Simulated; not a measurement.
**Band structure of YCo2**

```
Y Co
1.0
     0.00000    3.60750    3.60750
     3.60750    0.00000    3.60750
     3.60750    3.60750    0.00000
Y Co
2 4
Cartesian
  3.6075 3.6075 3.6075
  5.4112 5.4112 5.4112
  0.9019 0.9019 0.9019
  0.9019 2.7056 2.7056
  2.7056 2.7056 0.9019
  2.7056 0.9019 2.7056
```

Atoms are numbered in the order listed.

The cell is COD entry 1540801, as deposited and not checked against the literature; nothing was relaxed.

Other magnetic orders may lie lower; this is the state that the run reached.

Level of theory: DFT, PBE, all-electron LAPW, scalar-relativistic.

The runs use a Γ-centred 8×8×8 k mesh, Fermi–Dirac smearing of 0.08 eV, basis error target 0.5 meV/atom, spin-polarised from start moments Co3 2, Co4 2, Co5 2, Co6 2 μB, ending with a cell moment of 3.78 μB.

Points in fractions of the reciprocal vectors of this cell: Γ (0, 0, 0), X (0.5, 0, 0.5), U (0.625, 0.25, 0.625), K (0.375, 0.375, 0.75), L (0.5, 0.5, 0.5), W (0.5, 0.25, 0.75). The path joins them by straight lines in the order Γ–X–U–K–Γ–L–W–X; legs that retrace an earlier one aren't tabulated. Energies are in eV from the Fermi level.

(1) Metal or insulator at this level of theory?

(2) Tabulate bands 62 to 68 of the spin-up channel, counted from the lowest band of the run, along the path.

## Answers

(1) No gap opens: metallic or semimetallic.

(2) 
```tsv
k (1/Å)	point	band 62	band 63	band 64	band 65	band 66	band 67	band 68
0.00	Γ	-0.72	-0.20	-0.20	-0.20	0.16	0.16	0.16
0.22		-0.49	-0.49	-0.44	-0.12	0.14	0.21	0.51
0.44		-0.95	-0.79	-0.79	-0.43	0.50	0.84	0.97
0.65		-1.12	-1.01	-1.01	-0.33	0.51	1.28	1.28
0.87	X	-1.25	-1.08	-1.08	0.07	0.07	1.39	1.39
0.95		-1.25	-1.09	-1.06	0.02	0.10	1.35	1.46
1.02		-1.23	-1.13	-1.02	-0.11	0.19	1.27	1.65
1.10		-1.20	-1.20	-0.97	-0.24	0.33	1.18	1.84
1.18	U	-1.30	-1.17	-0.90	-0.35	0.51	1.10	1.89
1.31		-1.32	-1.11	-0.85	-0.36	0.41	1.24	1.78
1.45		-1.30	-1.08	-0.80	-0.33	0.27	1.41	1.62
1.58		-1.32	-1.11	-0.85	-0.36	0.41	1.24	1.78
1.71	K	-1.30	-1.17	-0.90	-0.35	0.51	1.10	1.89
1.94		-1.15	-1.05	-0.69	-0.52	0.94	0.99	1.56
2.17		-0.83	-0.71	-0.53	-0.52	0.60	0.70	1.06
2.40		-0.51	-0.49	-0.17	-0.02	-0.01	0.00	0.55
2.64	Γ	-0.72	-0.20	-0.20	-0.20	0.16	0.16	0.16
2.82		-0.72	-0.20	-0.19	-0.15	-0.15	0.33	0.45
3.01		-0.94	-0.94	-0.20	0.24	0.38	0.38	0.79
3.20		-1.06	-1.06	-0.20	0.55	0.86	0.86	0.97
3.39	L	-1.09	-1.09	-0.20	0.87	0.94	0.94	1.09
3.54		-1.10	-1.09	-0.34	0.22	0.89	1.08	1.21
3.70		-1.18	-1.10	-0.62	-0.24	0.68	1.31	1.37
3.85		-1.30	-1.08	-0.80	-0.33	0.27	1.41	1.62
4.01	W	-1.34	-0.97	-0.97	-0.12	-0.12	1.60	1.60
4.11		-1.32	-0.99	-0.99	-0.09	-0.09	1.57	1.57
4.22		-1.29	-1.04	-1.04	-0.02	-0.02	1.51	1.51
4.33		-1.26	-1.07	-1.07	0.05	0.05	1.43	1.43
4.44	X	-1.25	-1.08	-1.08	0.07	0.07	1.39	1.39
```

Cost: the run behind this (6 atoms in its input) took 98 s (wall time) on 2 threads (processor not recorded). The program was a development build.
